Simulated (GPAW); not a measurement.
Runs of GPAW 26.7.0 on Re. All rows change the cell; the cell of one of them follows. The cell holds a slab with vacuum, 5 atoms: a = 2.768 Å, b = 2.768 Å, c = 23.930 Å, α = 90.00°, β = 90.00°, γ = 120.00°. 

```csv
task,level,potentials or basis,cell,k mesh,maxiter,optimizer,fmax,max steps,other keys,mesh quality,gap on the mesh (eV),largest force (eV/Å),work function (eV)
relaxation of the atoms,PBEsol+D4,"PAW data sets generated in the run's folder for this functional, pw","atoms relaxed from: the (0 0 1) slab of Re, cut from the database cell, not relaxed",7 × 7 × 1,50,GPMin,0.02 eV/Å,60,"several, not listed",coarse,none,-,(a)
relaxation of the atoms,revPBE+D3(BJ),"the program's PAW data sets (release 1.2.1) made for this functional, pw","atoms relaxed from: the (0 0 1) slab of Re, cut from the database cell, not relaxed",11 × 11 × 1,150,LBFGS,0.02 eV/Å,40,-,not flagged,none,-,4.89
single point,PBE,"GPAW PAW data sets (gpaw-data 1.2.1), pw","the (0 0 1) slab of Re, cut from the database cell, not relaxed",11 × 11 × 1,150,-,-,-,-,not flagged,none,1.26,(b)
electron localisation function,vdW-DF-cx,"GPAW PAW data sets (gpaw-data 1.2.1), pw","the (0 0 1) slab of Re, cut from the database cell, not relaxed",11 × 11 × 1,150,-,-,-,-,not flagged,none,1.25,-
```

Alike in all rows: no spin polarisation; cutoff (eV) 450; smearing fermi-dirac 0.05 eV.

**Question.** Estimate the missing entries.

**Answer.** (a) 4.99; (b) 5.13.

Caveats: some runs use coarse meshes; the cutoff is short for stress and forces, so pressures can be off by a GPa or more (some runs); the real-space grid changes only in steps as the cell moves (some runs); the PAW data sets were made with another functional, which shifts forces and pressure a little (some runs).

A k mesh can miss the band edges, and the runs leave out spin-orbit coupling on Re.

A gap of «none» marks a metal or a gap under the smearing width.

Timing: 4 timed runs behind this (inputs of 5 atoms) needed 63 s to 15 min of wall time each, on one thread of Arm Neoverse V2 or Intel Xeon 6975P-C (Granite Rapids). Of these: PBE single point, 63 s; PBEsol+D4 relaxation, 3.5 min; revPBE+D3(BJ) relaxation, 15 min. The times give a sense of scale, and aren't a controlled comparison. The hosts were shared, so the times are rough.
